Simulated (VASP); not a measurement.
Ca3SnO under changes of volume

One of the cells (23.044 Å³/atom); the others are scaled copies at fixed shape and fractional positions:

```xyz
5
Lattice="4.8660 0.0000 0.0000 0.0000 4.8660 0.0000 0.0000 0.0000 4.8660" Properties=species:S:1:pos:R:3 pbc="T T T"
Sn    0.0000    0.0000    0.0000
Ca    2.4330    2.4330    0.0000
Ca    2.4330    0.0000    2.4330
Ca    0.0000    2.4330    2.4330
O     2.4330    2.4330    2.4330
```

- Program: VASP 6.6.1
- Functional: PBE
- Potentials or basis: VASP PAW PBE potentials, release 64 (Sn_d, Ca_sv, O)
- Cutoff: 520 eV
- k mesh: 6 × 6 × 6
- Occupations: fermi-dirac, width 0.05 eV
- Spin: no spin polarisation

```csv
volume (Å³/atom),energy over the lowest point (meV/atom),pressure (GPa)
21.236,?,?
21.688,10.30,3.0
22.140,3.41,1.7
23.044,0.00,-0.6
23.495,2.80,-1.6
23.947,8.24,-2.4
```

Problem. What does the run at 21.236 Å³/atom give?

Solution. Energy over the lowest point 21.14 meV/atom; pressure 4.5 GPa.

Worked out: A Birch-Murnaghan fit of order 3 (a polynomial in V^(-2/3)) to the other rows has its minimum at 22.83 Å³/atom with B0 = V·E''(V) = 55 GPa and B' = 4.2. It gives 21.15 meV/atom at 21.236 Å³/atom, against the run's 21.14, and -dE/dV = 4.6 GPa, against 4.5.

Energies are extrapolated to zero smearing.

Run times: 6 timed runs behind this (PBE equation of state; inputs of 5 atoms) took 2.1 to 2.7 min of wall time each (median 2.2 min), on one MPI rank of AMD EPYC 7R43 (Zen 3). Launch command: `mpirun -np 1 vasp_std > vasp.out`. The hosts were shared with other jobs, which can slow a run.
